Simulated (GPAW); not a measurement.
A run of GPAW 26.7.0 is set up as follows.

Contents of run.py:

```python
import json
import numpy as np
from ase import Atoms
from ase.constraints import FixSymmetry
from ase.filters import FrechetCellFilter
from ase.io import read, write
from ase.optimize import BFGS
from phonopy import Phonopy
from phonopy.structure.atoms import PhonopyAtoms
from gpaw import GPAW, PW, setup_paths

setup_paths.insert(0, '.')

atoms = read('SnPt.xyz')

calc = GPAW(mode=PW(600),
            xc='PBEsol',
            kpts={'size': (5, 5, 4), 'gamma': True},
            occupations={'name': 'fermi-dirac', 'width': 0.05},
            nbands=49,
            convergence={'density': 1e-06, 'eigenstates': 1e-09},
            maxiter=150,
            txt='gpaw.txt')
atoms.calc = calc
atoms.set_constraint(FixSymmetry(atoms))
BFGS(FrechetCellFilter(atoms), trajectory='relax.traj', logfile='-').run(fmax=0.005, steps=40)
atoms.set_constraint()
energy = atoms.get_potential_energy()
forces = atoms.get_forces()
stress = atoms.get_stress()
calc.write('gs.gpw')
write('result.traj', atoms)
print('Cell:', atoms.cell.cellpar().round(4))
print(atoms.get_scaled_positions().round(5))

def force_constants(scale):
    unit = PhonopyAtoms(symbols=atoms.get_chemical_symbols(), cell=atoms.cell[:] * scale**(1 / 3),
                        scaled_positions=atoms.get_scaled_positions())
    ph = Phonopy(unit, supercell_matrix=np.diag([2, 2, 2]), primitive_matrix=np.eye(3), symprec=1e-4)
    ph.generate_displacements(distance=0.01)
    forces = []
    for i, sc in enumerate(ph.supercells_with_displacements):
        a = Atoms(sc.symbols, cell=sc.cell, scaled_positions=sc.scaled_positions, pbc=True)
        c = GPAW(mode=PW(510),
                 xc='PBEsol',
                 kpts={'size': (3, 3, 2), 'gamma': True},
                 occupations={'name': 'fermi-dirac', 'width': 0.05},
                 nbands=312,
                 convergence={'density': 1e-06, 'eigenstates': 1e-09},
                 maxiter=150,
                 txt=f'disp-{scale:.3f}-{i:02d}.txt')
        a.calc = c
        f = a.get_forces()
        forces.append(f - f.mean(axis=0))
        print(f'displacement {i}: drift', f.mean(axis=0).round(5), flush=True)
    ph.forces = forces
    ph.produce_force_constants()
    ph.symmetrize_force_constants()
    return ph

qpoints = [[0.0, 0.0, 0.0], [0.0, 0.0, 0.5], [0.0, 0.5, 0.0], [0.0, 0.5, 0.5], [0.5, 0.0, 0.0], [0.5, 0.0, 0.5], [0.5, 0.5, 0.0], [0.5, 0.5, 0.5]]
results = {}
for scale in [1.0]:
    ph = force_constants(scale)
    ph.run_qpoints(qpoints)
    nu = ph.qpoints.frequencies * 33.35641  # THz to cm^-1
    results[f'{scale:.3f}'] = nu.tolist()
    for qp, f in zip(qpoints, nu):
        print(scale, np.round(qp, 4), f.round(2))

path = atoms.cell.bandpath('GMKGALHA,LM,KH', npoints=60, eps=1e-4)
ph.run_qpoints(path.kpts)
results['path'] = (ph.qpoints.frequencies * 33.35641).tolist()
results['path_q'] = path.kpts.tolist()
x, ticks, names = path.get_linear_kpoint_axis()
results['axis'] = [x.tolist(), list(ticks), names]
ph.run_mesh([15, 15, 15], is_gamma_center=True)
ph.run_thermal_properties(temperatures=[0, 100, 200, 300, 500, 800], cutoff_frequency=0.05)
tp = ph.thermal_properties
results['thermal'] = [list(v) for v in (tp.temperatures, tp.free_energy, tp.entropy, tp.heat_capacity)]
for t, fv, s, cv in zip(*results['thermal']):
    print(f'{t:6.0f} K  F {fv:9.4f} kJ/mol  S {s:9.4f} J/K/mol  Cv {cv:9.4f} J/K/mol')
json.dump(results, open('phonons.json', 'w'))
```

The input SnPt.xyz:

```xyz
4
Lattice="4.1014000000 0.0000000000 0.0000000000 -2.0507000000 3.5519165911 0.0000000000 0.0000000000 0.0000000000 5.4405000000" Properties=species:S:1:pos:R:3 pbc="T T T"
Pt     0.0000000000      0.0000000000      2.7202500000
Pt     0.0000000000      0.0000000000      0.0000000000
Sn     2.0507000002      1.1839721969      4.0803750000
Sn    -0.0000000002      2.3679443942      1.3601250000
```

Potentials or basis: PAW data sets generated in the run's folder for this functional, pw.

Launch:

```sh
$ gpaw-setup -f PBEsol Pt Sn
$ OMP_NUM_THREADS=1 python run.py
```

**Question.** Estimate the highest phonon frequency.

**Answer.** 203 cm⁻¹.

**Question.** Predict the relaxed volume.

**Answer.** 20.03 Å³/atom.

**Question.** Estimate the relaxed cell.

**Answer.** a = 4.126 Å, b = 4.126 Å, c = 5.434 Å, α = 90.00°, β = 90.00°, γ = 120.00°.

Final structure:
```cif
data_structure
_symmetry_space_group_name_H-M 'P 1'
_symmetry_Int_Tables_number 1
_cell_length_a 4.1258
_cell_length_b 4.1258
_cell_length_c 5.4335
_cell_angle_alpha 90.000
_cell_angle_beta 90.000
_cell_angle_gamma 120.000
_cell_volume 80.10
loop_
_atom_site_label
_atom_site_type_symbol
_atom_site_fract_x
_atom_site_fract_y
_atom_site_fract_z
_atom_site_occupancy
Pt1 Pt 0.00000 0.00000 0.50000 1
Pt2 Pt 0.00000 0.00000 0.00000 1
Sn1 Sn 0.66667 0.33333 0.75000 1
Sn2 Sn 0.33333 0.66667 0.25000 1
```

Caveat: the cutoff is short for stress and forces, so pressures can be off by a GPa or more; phonon bands are interpolated from a small supercell. The run has no spin-orbit coupling, so splittings on Pt are missing.

Timing: the PBEsol phonon run behind this took 85 min of wall time on one thread of Intel Xeon Platinum 8488C (Sapphire Rapids). The host was shared, so the time is rough.
